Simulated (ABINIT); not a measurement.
# MnI2 (P-3m1) in ABINIT: reference runs

Aim: a first look at MnI2 with PBE, on the cell as given.

Everything below comes from runs of ABINIT 10.8.3 (patched build). Logs are shortened: lines on timing, memory, paths and dates and some standing lists are left out, and cuts for length are marked. The log counts tension as positive stress, the text compression.

### 1 The crystal as given

The structure is trigonal, space group P-3m1 (No. 164). The conventional cell has a = 4.160 Å, b = 4.160 Å, c = 6.820 Å, α = 90.00°, β = 90.00°, γ = 120.00°. I (site symmetry 3m) is surrounded by 3 Mn at 2.95 Å. Mn (site symmetry -3m) has 6 I at 2.95 Å as nearest neighbours.

### 2 Single point, PBE, collinear spin, ferromagnetic start

File run.abi:

```
# Pseudopotentials
pp_dirpath "./"
pseudos "I.GGA_PBE-JTH.xml, Mn.GGA_PBE-JTH.xml"

# Structure
acell 3*1.0 Angstrom
rprim
     4.1600000000     0.0000000000     0.0000000000
    -2.0800000000     3.6026656797     0.0000000000
     0.0000000000     0.0000000000     6.8200000000
ntypat 2
znucl 53 25
natom 3
typat 1 1 2
xred
     0.6666666667     0.3333333333     0.7500000000
     0.3333333333     0.6666666667     0.2500000000
     0.0000000000     0.0000000000     0.0000000000

# Plane-wave basis
ecut 26.0
pawecutdg 48.0

# k points
kptopt 1
ngkpt 7 7 4
nshiftk 1
shiftk 0.0 0.0 0.0

# Exchange and correlation
ixc 11

# Bands and occupations
nband 20
occopt 3
tsmear 0.05 eV

# Spin
nsppol 2
spinat
     0.0000000000     0.0000000000     0.0000000000
     0.0000000000     0.0000000000     0.0000000000
     0.0000000000     0.0000000000     4.0000000000

# SCF cycle
nstep 100
tolvrs 1.0e-9

# Output
iomode 3
prtwf 0
prteig 0
prtebands 0
prtden 1
prtvha 1
prtvclmb 1
prtpot 1
```

Potentials or basis: JTH PAW PBE v2.0.

Command:

```sh
> abinit run.abi > log 2>&1
```

run.abo:

```text
.Version 10.8.3 of ABINIT
 Symmetries : space group P-3 m 1 (#164); Bravais hP (primitive hexag.)
================================================================================
 Values of the parameters that define the memory need of the present run
     intxc =       0    ionmov =       0      iscf =      17    lmnmax =      18
     lnmax =       6     mgfft =      60  mpssoang =       3    mqgrid =    4020
     natom =       3  nloc_mem =       2    nspden =       2   nspinor =       1
    nsppol =       2      nsym =      12    n1xccc =       1    ntypat =       2
    occopt =       3   xclevel =       2
       mpw =        4397          nfft =       96000          nkpt =          28
 PAW method is used; the additional fine FFT grid is defined by:
   mgfftf=        90    nfftf =    225000
================================================================================
================================================================================

--------------------------------------------------------------------------------
------------- Echo of variables that govern the present computation ------------
--------------------------------------------------------------------------------
 -outvars: echo values of preprocessed input variables --------
            acell      1.8897261259E+00  1.8897261259E+00  1.8897261259E+00 Bohr
              amu      1.26904470E+02  5.49380500E+01
             ecut      2.60000000E+01 Hartree
              ixc          11
         kptrlatt        7    0    0      0    7    0      0    0    4
          kptrlen      5.15517287E+01
            natom           3
            nband          20
            ngfft          40      40      60
          ngfftdg          50      50      90
             nkpt          28
           nspden           2
           nsppol           2
            nstep         100
             nsym          12
           ntypat           2
           occopt           3
        pawecutdg      4.80000000E+01 Hartree
         pawxcdev           0
        prtebands           0
           prteig           0
           prtpot           1
         prtvclmb           1
           prtvha           1
            prtwf           0
            rprim      4.1600000000E+00  0.0000000000E+00  0.0000000000E+00
                      -2.0800000000E+00  3.6026656797E+00  0.0000000000E+00
                       0.0000000000E+00  0.0000000000E+00  6.8200000000E+00
          spgroup         164
           spinat      0.0000000000E+00  0.0000000000E+00  0.0000000000E+00
                       0.0000000000E+00  0.0000000000E+00  0.0000000000E+00
                       0.0000000000E+00  0.0000000000E+00  4.0000000000E+00
           tolvrs      1.00000000E-09
           tsmear      1.83746611E-03 Hartree
            typat      1  1  2
           useylm           1
           xangst      2.0800000000E+00  1.2008885599E+00  5.1150000000E+00
                      -4.6864527854E-16  2.4017771198E+00  1.7050000000E+00
                       0.0000000000E+00  0.0000000000E+00  0.0000000000E+00
            xcart      3.9306303419E+00  2.2693504859E+00  9.6659491340E+00
                      -8.8561122665E-16  4.5387009719E+00  3.2219830447E+00
                       0.0000000000E+00  0.0000000000E+00  0.0000000000E+00
             xred      6.6666666667E-01  3.3333333333E-01  7.5000000000E-01
                       3.3333333333E-01  6.6666666667E-01  2.5000000000E-01
                       0.0000000000E+00  0.0000000000E+00  0.0000000000E+00
            znucl       53.00000   25.00000

================================================================================

 chkinp: Checking input parameters for consistency.

================================================================================
== DATASET  1 ==================================================================

--- !DatasetInfo
iteration_state: {dtset: 1, }
dimensions: {natom: 3, nkpt: 28, mband: 20, nsppol: 2, nspinor: 1, nspden: 2, mpw: 4397, }
cutoff_energies: {ecut:  26.0, pawecutdg:  48.0, }
electrons: {nelect:   2.90000000E+01, charge:   0.00000000E+00, occopt:   3.00000000E+00, tsmear:   1.83746611E-03, }
meta: {optdriver: 0, ionmov: 0, optcell: 0, iscf: 17, paral_kgb: 0, }
...

[... 111 lines left out ...]
 ------------------------------------------------------------------------------------------------------------
 Radius=ratsph(iatom), smearing ratsm=  0.0000. Diff(up-dn)=approximate z local magnetic moment.
    Atom    Radius    up_density   dn_density  Total(up+dn)  Diff(up-dn)
    1  I   2.30022     2.038075     1.952957      3.991032     0.085118
    2  I   2.30022     2.038075     1.952957      3.991032     0.085118
    3 Mn   2.11192     8.603406     4.330113     12.933519     4.273294
 ------------------------------------------------------------------------------------------------------------
  Sum:                12.679557     8.236026     20.915583     4.443531
 Total magnetization (from the atomic spheres):                4.443531
 Total magnetization (exact up - dn):                          4.999997

================================================================================

 ----iterations are completed or convergence reached----

 Mean square residual over all n,k,spin=   32.922E-09; max=  22.954E-06
 reduced coordinates (array xred) for    3 atoms
       0.666666666667      0.333333333333      0.750000000000
       0.333333333333      0.666666666667      0.250000000000
       0.000000000000      0.000000000000      0.000000000000
 rms dE/dt=  4.2728E-02; max dE/dt=  9.0640E-02; dE/dt below (all hartree)
    1      -0.000000000000     -0.000000000000     -0.090639801882
    2      -0.000000000000     -0.000000000000      0.090639801882
    3       0.000000000000      0.000000000000      0.000000000000

 cartesian coordinates (angstrom) at end:
    1      2.08000000000000     1.20088855990000     5.11500000000000
    2     -0.00000000000000     2.40177711980000     1.70500000000000
    3      0.00000000000000     0.00000000000000     0.00000000000000

 cartesian forces (hartree/bohr) at end:
    1      0.00000000000000     0.00000000000000     0.00703292045807
    2      0.00000000000000     0.00000000000000    -0.00703292045807
    3     -0.00000000000000    -0.00000000000000    -0.00000000000000
 frms,max,avg= 3.3153505E-03 7.0329205E-03   0.000E+00  0.000E+00  0.000E+00 h/b

 cartesian forces (eV/Angstrom) at end:
    1      0.00000000000000     0.00000000000000     0.36164731059588
    2      0.00000000000000     0.00000000000000    -0.36164731059588
    3     -0.00000000000000    -0.00000000000000    -0.00000000000000
 frms,max,avg= 1.7048218E-01 3.6164731E-01   0.000E+00  0.000E+00  0.000E+00 e/A
 length scales=  1.889726125908  1.889726125908  1.889726125908 bohr
              =  1.000000000000  1.000000000000  1.000000000000 angstroms
 Fermi (or HOMO) energy (hartree) =  -0.07735   Average Vxc (hartree)=  -0.31510
 Magnetization (Bohr magneton)=  4.99999899E+00
 Total spin up =  1.69999995E+01   Total spin down =  1.20000005E+01
 Eigenvalues (hartree) for nkpt=  28  k points, SPIN UP:
 kpt#   1, nband= 20, wtk=  0.00510, kpt=  0.0000  0.0000  0.0000 (reduced coord)
  -3.09097   -1.94254   -1.94254   -1.94219   -0.57216   -0.54589   -0.26887   -0.21969
  -0.21969   -0.19284   -0.19284   -0.18530   -0.12988   -0.12988   -0.12764   -0.10348
  -0.10348    0.00076    0.05016    0.12821
      occupation numbers for kpt#   1
   1.00000    1.00000    1.00000    1.00000    1.00000    1.00000    1.00000    1.00000
   1.00000    1.00000    1.00000    1.00000    1.00000    1.00000    1.00000    1.00000
   1.00000    0.00000    0.00000    0.00000
 prteigrs : prtvol=0 or 1, do not print more k-points.

 Eigenvalues (hartree) for nkpt=  28  k points, SPIN DOWN:
 kpt#   1, nband= 20, wtk=  0.00510, kpt=  0.0000  0.0000  0.0000 (reduced coord)
  -2.91490   -1.76988   -1.76988   -1.76945   -0.56740   -0.54226   -0.25310   -0.16078
  -0.16078   -0.12540   -0.12540   -0.12348   -0.04411   -0.04411   -0.04153   -0.01420
  -0.01420    0.02875    0.06441    0.15520
      occupation numbers for kpt#   1
   1.00000    1.00000    1.00000    1.00000    1.00000    1.00000    1.00000    1.00000
   1.00000    1.00000    1.00000    1.00000    0.00000    0.00000    0.00000    0.00000
   0.00000    0.00000    0.00000    0.00000
 prteigrs : prtvol=0 or 1, do not print more k-points.

--- !EnergyTerms
iteration_state     : {dtset: 1, }
comment             : Components of total free energy in Hartree
kinetic             :  1.93393553787387E+01
hartree             :  4.88002726761636E+01
xc                  : -1.21487013049416E+01
Ewald energy        : -6.24176481267226E+01
psp_core            :  8.24511250412251E+00
local_psp           : -1.19474082978172E+02
PAW spherical_terms : -1.05405311415884E+01
internal            : -1.28196222992400E+02
'-kT*entropy'       : -2.55794609795728E-08
total_energy        : -1.28196223017979E+02
total_energy_eV     : -3.48839693981815E+03
...

--- !EnergyTermsDC
iteration_state     : {dtset: 1, }
comment             : '"Double-counting" decomposition of free energy'
band_energy         : -2.24971275641429E+01
Ewald energy        : -6.24176481267226E+01
psp_core            :  8.24511250412251E+00
xc_dc               : -4.86425078867076E+01
PAW spherical_terms : -2.88404561081534E+00
internal            : -1.28196216684266E+02
'-kT*entropy'       : -2.55794609795728E-08
total_energy_dc     : -1.28196216709845E+02
total_energy_dc_eV  : -3.48839676816509E+03
...

--- !EnergyTermsWithPAWCore
iteration_state     : {dtset: 1, }
comment             : 'Components of total free energy, including PAW core contributions'
Total energy        : -1.53915913213059E+04
Total energy DC     : -1.53915913149978E+04
Total energy (eV)   : -4.18826536384345E+05
Total energy DC (eV): -4.18826536212691E+05
...

 Cartesian components of stress tensor (hartree/bohr^3)
  sigma(1 1)=  1.03184551E-05  sigma(3 2)=  0.00000000E+00
  sigma(2 2)=  1.03184554E-05  sigma(3 1)=  0.00000000E+00
  sigma(3 3)=  1.35313908E-05  sigma(2 1)=  0.00000000E+00

-Cartesian components of stress tensor (GPa)         [Pressure= -3.3509E-01 GPa]
- sigma(1 1)=  3.03579430E-01  sigma(3 2)=  0.00000000E+00
- sigma(2 2)=  3.03579439E-01  sigma(3 1)=  0.00000000E+00
- sigma(3 3)=  3.98107263E-01  sigma(2 1)=  0.00000000E+00

== END DATASET(S) ==============================================================
================================================================================

 -outvars: echo values of variables after computation  --------
            acell      1.8897261259E+00  1.8897261259E+00  1.8897261259E+00 Bohr
           etotal     -1.2819621671E+02
            fcart      2.2834719362E-29  1.1865268233E-28  7.0329204581E-03
                       2.2834719362E-29  1.1865268233E-28 -7.0329204581E-03
                      -4.5669438724E-29 -2.3730536467E-28 -0.0000000000E+00
            rprim      4.1600000000E+00  0.0000000000E+00  0.0000000000E+00
                      -2.0800000000E+00  3.6026656797E+00  0.0000000000E+00
                       0.0000000000E+00  0.0000000000E+00  6.8200000000E+00
           strten      1.0318455107E-05  1.0318455394E-05  1.3531390827E-05
                       0.0000000000E+00  0.0000000000E+00  0.0000000000E+00
           xangst      2.0800000000E+00  1.2008885599E+00  5.1150000000E+00
                      -4.6864527854E-16  2.4017771198E+00  1.7050000000E+00
                       0.0000000000E+00  0.0000000000E+00  0.0000000000E+00
             xred      6.6666666667E-01  3.3333333333E-01  7.5000000000E-01
                       3.3333333333E-01  6.6666666667E-01  2.5000000000E-01
                       0.0000000000E+00  0.0000000000E+00  0.0000000000E+00
 Calculation completed.
```

It took 6.4 min on 1 thread of Intel Xeon Platinum 8259CL at 2.50GHz (Skylake/Cascade Lake), shared host; peak memory 0.34 GiB.

Results:

```
Free energy                                           : -3488.3968 eV
Pressure                                              : -0.3 GPa
Largest force                                         : 0.362 eV/Å
Band gap on the k mesh                                : 1.18 eV, indirect (least direct gap 1.32 eV)
Net moment                                            : 5.00 μB per cell
Site moments                                          : I +0.09; Mn +4.27 μB
Valence electrons inside the program's atomic spheres : I 3.99; Mn 12.93
```

Forces in eV/Å, atoms in the order of the input:
```
I    0.000  0.000  0.362
I    0.000  0.000 -0.362
Mn   0.000  0.000  0.000
```

Caveat: spin-orbit coupling is left out, which moves the levels of the heavy elements; an odd mesh through Γ misses points on the zone boundary, where band edges often lie; the cell's inner coordinates are idealised or old, which leaves forces on the atoms; this functional lacks dispersion, which binds the layers, so the pressure and a relaxed spacing across them are unreliable. Expect the measured gap to be larger: semilocal functionals such as PBE lack the derivative discontinuity.
